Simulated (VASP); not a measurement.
# HfS2 (P-3m1) in VASP: a series of runs, part 2 of 2

VASP 6.6.1. Earlier steps stand in the parts before.

## Step 3: Relaxation of cell and atoms, PBE+D3(BJ)

This run uses another cell than the first one, of 23.16 Å³/atom, 0.958 times its volume.

INCAR reads:

```
ALGO = Normal
EDIFF = 1E-6
EDIFFG = -0.01
ENCUT = 600
GGA = PE
IBRION = 2
ISIF = 3
ISMEAR = 0
IVDW = 12
LASPH = T
LCHARG = F
LREAL = F
LWAVE = F
NELM = 80
NSW = 90
PREC = Accurate
SIGMA = 0.03
```

KPOINTS reads:

```
k-points
0
Gamma
  9 9 5
```

POSCAR reads:

```
HfS2
1.0
    3.6396641800      0.0000000000      0.0000000000
   -1.8198320900      3.1520416411      0.0000000000
    0.0000000000      0.0000000000      6.0555624700
Hf S
1 2
Direct
    0.0000000000      0.0000000000      0.0000000000
    0.6666666700      0.3333333300      0.7639520500
    0.3333333300      0.6666666700      0.2360479500
```

Potentials or basis: VASP PAW PBE potentials, release 64 (Hf_pv, S).

On the command line:

```console
cat potpaw_PBE.64/Hf_pv/POTCAR potpaw_PBE.64/S/POTCAR > POTCAR
mpirun -np 1 vasp_std > vasp.out
```

OUTCAR:

```text
EDIFF = 1E-6
   EDIFFG = -0.01
   ENCUT = 600
   GGA = PE
   IBRION = 2
   ISIF = 3
   ISMEAR = 0
   IVDW = 12
   LASPH = T
   LREAL = F
   NELM = 80
   NSW = 90
   PREC = Accurate
 IVDW          = 12

 ion  position               nearest neighbor table
   1  0.000  0.000  0.000-   2 2.54   3 2.54   3 2.54   2 2.54   2 2.54   3 2.54
   2  0.667  0.333  0.764-   1 2.54   1 2.54   1 2.54
   3  0.333  0.667  0.236-   1 2.54   1 2.54   1 2.54

  LATTYP: Found a hexagonal cell.
 ALAT       =     3.6396641800
 C/A-ratio  =     1.6637695596

  Lattice vectors:

 A1 = (   3.6396641800,   0.0000000000,   0.0000000000)
 A2 = (  -1.8198320900,   3.1520416411,   0.0000000000)
 A3 = (   0.0000000000,   0.0000000000,   6.0555624700)

[... 744 lines left out ...]

 number of electron      22.0000000 magnetization

------------------------ aborting loop because EDIFF is reached ----------------------------------------
[... 77 lines left out ...]
--------------------------------------- Ionic step       13  -------------------------------------------

 number of electron      22.0000001 magnetization

 Free energy of the ion-electron system (eV)
  ---------------------------------------------------
  ext. energy  EPLUGINS =         0.00000000
  ---------------------------------------------------
  free energy    TOTEN  =       -22.86051151 eV

  energy without entropy =      -22.86051151  energy(sigma->0) =      -22.86051151

 E-fermi :   3.9499     XC(G=0):  -9.8520

 val. band max:        3.7409451506   @ k =   0.0000   0.0000   0.0000
 cond. band min:       4.6481591861   @ k =   0.0000   0.4444   0.4000
 fundamental gap:      0.9072140355
 Fermi energy:         3.9499243624

 k-point     1 :       0.0000    0.0000    0.0000
  band No.  band energies     occupation
      1     -27.0702      2.00000
      2     -26.9523      2.00000
      3     -26.9523      2.00000
      4      -9.5873      2.00000
      5      -7.7684      2.00000
      6      -1.3312      2.00000
      7       0.8723      2.00000
      8       0.8723      2.00000
      9       3.5884      2.00000
     10       3.5884      2.00000
     11       3.7409      2.00000
     12       5.6357      0.00000
     13       5.6357      0.00000
     14       6.1761      0.00000
[... 449 lines left out ...]
  FREE ENERGIE OF THE ION-ELECTRON SYSTEM (eV)
  ---------------------------------------------------
  free  energy   TOTEN  =       -23.8878659491 eV

  energy  without entropy=      -23.8878659491  energy(sigma->0) =      -23.88786595

 reached required accuracy - stopping structural energy minimisation
```

OSZICAR:

```text
N       E                     dE             d eps       ncg     rms          rms(c)
DAV:   1     0.102955453138E+03    0.10296E+03   -0.11959E+04  1508   0.145E+03
DAV:   2    -0.184364283389E+02   -0.12139E+03   -0.11893E+03  1941   0.275E+02
DAV:   3    -0.246628873796E+02   -0.62265E+01   -0.62137E+01  2046   0.552E+01
[... 113 lines left out ...]
DAV:   1    -0.228610065733E+02    0.28495E-02   -0.77873E-02  1500   0.176E+00    0.282E-01
DAV:   2    -0.228607240850E+02    0.28249E-03   -0.42462E-03  1920   0.436E-01    0.185E-01
DAV:   3    -0.228605961521E+02    0.12793E-03   -0.12629E-04  1934   0.882E-02    0.105E-01
DAV:   4    -0.228605115531E+02    0.84599E-04   -0.20689E-04  1920   0.102E-01    0.347E-02
DAV:   5    -0.228605115129E+02    0.40269E-07   -0.89688E-06  2032   0.236E-02
  13 F= -.23887866E+02 E0= -.23887866E+02  d E =-.553751E-03
```

Wall time 5.6 min (1 thread of Intel Xeon Platinum 8488C (Sapphire Rapids), shared host); peak memory 0.25 GiB.

What came out:

```yaml
Free_energy: -23.8879 eV
Relaxed_volume: 21.55 Å³/atom
Relaxed_cell: a = 3.597 Å, b = 3.597 Å, c = 5.770 Å, α = 90.00°, β = 90.00°, γ = 120.00°
Space_group_after_relaxing_to_0.05_Å: P-3m1 (No. 164)
Energy_gained_by_relaxing: 9.9 meV/atom
Ionic_steps: 13
Pressure_after_relaxing: 0.0 GPa
Band_gap_on_the_k_mesh: 0.91 eV, indirect (least direct gap 1.85 eV)
Dispersion_energy_per_atom: -0.342 eV
```

Step by step:
```
step  energy change (eV)  largest force (eV/Å)  pressure (GPa)  volume (Å³)
   1              0.0000                0.1620           -1.05        69.47
   2             -0.0063                0.3158            0.69        67.96
   3             -0.0064                0.2992            0.54        68.12
   4             -0.0120                0.1578            0.15        67.80
   5             -0.0134                0.0495           -0.13        67.56
   6             -0.0167                0.0398           -0.23        67.30
   7             -0.0244                0.0082           -0.52        66.52
   8             -0.0259                0.0638           -0.91        64.92
   9             -0.0279                0.0192           -0.73        65.70
  10             -0.0287                0.1172            0.54        64.57
  11             -0.0292                0.0652            0.06        64.99
  12             -0.0296                0.0379            0.03        64.84
  13             -0.0298                0.0014            0.02        64.65
```

Final structure:
```cif
data_structure
_symmetry_space_group_name_H-M 'P 1'
_symmetry_Int_Tables_number 1
_cell_length_a 3.5968
_cell_length_b 3.5968
_cell_length_c 5.7700
_cell_angle_alpha 90.000
_cell_angle_beta 90.000
_cell_angle_gamma 120.000
_cell_volume 64.65
loop_
_atom_site_label
_atom_site_type_symbol
_atom_site_fract_x
_atom_site_fract_y
_atom_site_fract_z
_atom_site_occupancy
Hf1 Hf 0.00000 0.00000 0.00000 1
S1 S 0.66667 0.33333 0.74784 1
S2 S 0.33333 0.66667 0.25216 1
```

Caveat: spin-orbit coupling is left out, which moves the levels of the heavy elements; an odd mesh through Γ misses points on the zone boundary, where band edges often lie.

## Step 4: Relaxation of cell and atoms, PBE+D3(BJ)

This run uses another cell than the first one, of 21.55 Å³/atom, 0.892 times its volume.

Edit INCAR of step 3 so:

```diff
@@ -1,4 +1,4 @@
 ALGO = Normal
-EDIFF = 1E-6
-EDIFFG = -0.01
+EDIFF = 1E-7
+EDIFFG = -0.005
 ENCUT = 600
```

KPOINTS is that of step 3.

POSCAR reads:

```
HfS2                                    
1.0
    3.5968391997     -0.0000000000      0.0000000000
   -1.7984195998      3.1149541202      0.0000000000
   -0.0000000000     -0.0000000000      5.7700006272
  Hf              S             
     1     2
Direct
     0.0000000000000000    0.0000000000000000    0.0000000000000000
     0.6666666699999979    0.3333333300000021    0.7478435765269257
     0.3333333300000021    0.6666666699999979    0.2521564234730744
```

On the command line:

```console
cat potpaw_PBE.64/Hf_pv/POTCAR potpaw_PBE.64/S/POTCAR > POTCAR
mpirun -np 1 vasp_std > vasp.out
```

Wall time 1.9 min (1 thread of Intel Xeon Platinum 8488C (Sapphire Rapids), shared host); peak memory 0.25 GiB.

Results (log left out):

```yaml
Free_energy: -23.8876 eV
Relaxed_volume: 21.56 Å³/atom
Relaxed_cell: a = 3.599 Å, b = 3.599 Å, c = 5.765 Å, α = 90.00°, β = 90.00°, γ = 120.00°
Space_group_after_relaxing_to_0.05_Å: P-3m1 (No. 164)
Energy_gained_by_relaxing: 0.0 meV/atom
Ionic_steps: 4
Pressure_after_relaxing: 0.0 GPa
Largest_force_after_relaxing: 0.003 eV/Å
Band_gap_on_the_k_mesh: 0.91 eV, indirect (least direct gap 1.86 eV)
Dispersion_energy_per_atom: -0.342 eV
```

Forces on the atoms (eV/Å):
```
Hf   0.000  0.000  0.000
S    0.000  0.000 -0.003
S    0.000  0.000  0.003
```

Final structure:
```yaml
crystal:
  lattice:
    - [3.59936, 0.00000, 0.00000]
    - [-1.79968, 3.11714, 0.00000]
    - [0.00000, 0.00000, 5.76533]
  atoms:
    - { symbol: Hf, position: [0.00000, 0.00000, 0.00000] }
    - { symbol: S, position: [0.66667, 0.33333, 0.74789] }
    - { symbol: S, position: [0.33333, 0.66667, 0.25211] }
```

Levels at points of the mesh, in eV from the valence-band top:
```csv
k point,band 8,band 9,band 10,band 11,band 12,band 13,band 14,band 15
"(0.00, 0.00, 0.00)",-2.88,-0.16,-0.16,0.00,1.89,1.89,2.44,5.22
```

Caveat: spin-orbit coupling is left out, which moves the levels of the heavy elements; an odd mesh through Γ misses points on the zone boundary, where band edges often lie.

## Step 5: Relaxation of cell and atoms, PBE+D3(BJ)

This run uses another cell than the first one, of 23.16 Å³/atom, 0.958 times its volume.

INCAR reads:

```
PREC = Accurate ; ENCUT = 600
EDIFF = 1E-6 ; ISMEAR = 0
SIGMA = 0.03 ; LREAL = F
LASPH = T ; NELM = 80
ALGO = Normal ; ISIF = 3
LWAVE = F ; LCHARG = F
GGA = PE ; IVDW = 12
IBRION = 2 ; NSW = 90
EDIFFG = -0.01 ; KPAR = 4
```

KPOINTS reads:

```
regular mesh
0
Gamma
  9 9 5
```

POSCAR reads:

```
HfS2
1.0
    3.6396641800      0.0000000000      0.0000000000
   -1.8198320900      3.1520416411      0.0000000000
    0.0000000000      0.0000000000      6.0555624700
Hf S
1 2
Direct
    0.0000000000      0.0000000000      0.0000000000
    0.6666666700      0.3333333300      0.7639520500
    0.3333333300      0.6666666700      0.2360479500
```

On the command line:

```console
cat potpaw_PBE.64/Hf_pv/POTCAR potpaw_PBE.64/S/POTCAR > POTCAR
mpirun -np 4 vasp_std > vasp.out
```

Run time: 80 s. Hardware: 4 MPI ranks of AMD EPYC 9R14 (Zen 4), shared host; peak memory 0.24 GiB.

It converged, with:

- Free energy: -23.8879 eV
- Relaxed volume: 21.55 Å³/atom
- Relaxed cell: a = 3.597 Å, b = 3.597 Å, c = 5.770 Å, α = 90.00°, β = 90.00°, γ = 120.00°
- Space group after relaxing (to 0.05 Å): P-3m1 (No. 164)
- Energy gained by relaxing: 9.9 meV/atom
- Ionic steps: 13
- Pressure after relaxing: 0.0 GPa
- Band gap on the k mesh: 0.91 eV, indirect (least direct gap 1.85 eV)
- Dispersion energy per atom: -0.342 eV

Stress tensor (GPa, compression positive):
```
 0.07  0.00  0.00
 0.00  0.07  0.00
 0.00  0.00 -0.06
```

Step by step:
```csv
step,energy change (eV),largest force (eV/Å),pressure (GPa),volume (Å³)
1,0.0000,0.1620,-1.05,69.47
2,-0.0063,0.3158,0.69,67.96
3,-0.0064,0.2992,0.54,68.12
4,-0.0120,0.1578,0.15,67.80
5,-0.0134,0.0495,-0.13,67.56
6,-0.0167,0.0398,-0.23,67.30
7,-0.0244,0.0082,-0.52,66.52
8,-0.0259,0.0638,-0.91,64.92
9,-0.0279,0.0192,-0.73,65.70
10,-0.0287,0.1172,0.54,64.57
11,-0.0292,0.0652,0.06,64.99
12,-0.0296,0.0379,0.03,64.84
13,-0.0298,0.0014,0.02,64.65
```

Final structure:
```
Hf S
1.0
     3.59684    0.00000    0.00000
    -1.79842    3.11495    0.00000
     0.00000    0.00000    5.77000
Hf S
1 2
Direct
  0.00000 0.00000 0.00000
  0.66667 0.33333 0.74784
  0.33333 0.66667 0.25216
```

Levels at points of the mesh, in eV from the valence-band top:
```csv
k point,band 7,band 8,band 9,band 10,band 11,band 12,band 13,band 14,band 15
"(0.00, 0.00, 0.00)",-2.87,-2.87,-0.15,-0.15,0.00,1.89,1.89,2.44,5.23
```

Caveat: spin-orbit coupling is left out, which moves the levels of the heavy elements; an odd mesh through Γ misses points on the zone boundary, where band edges often lie. A hybrid or GW would open this gap; PBE tends to underestimate it.
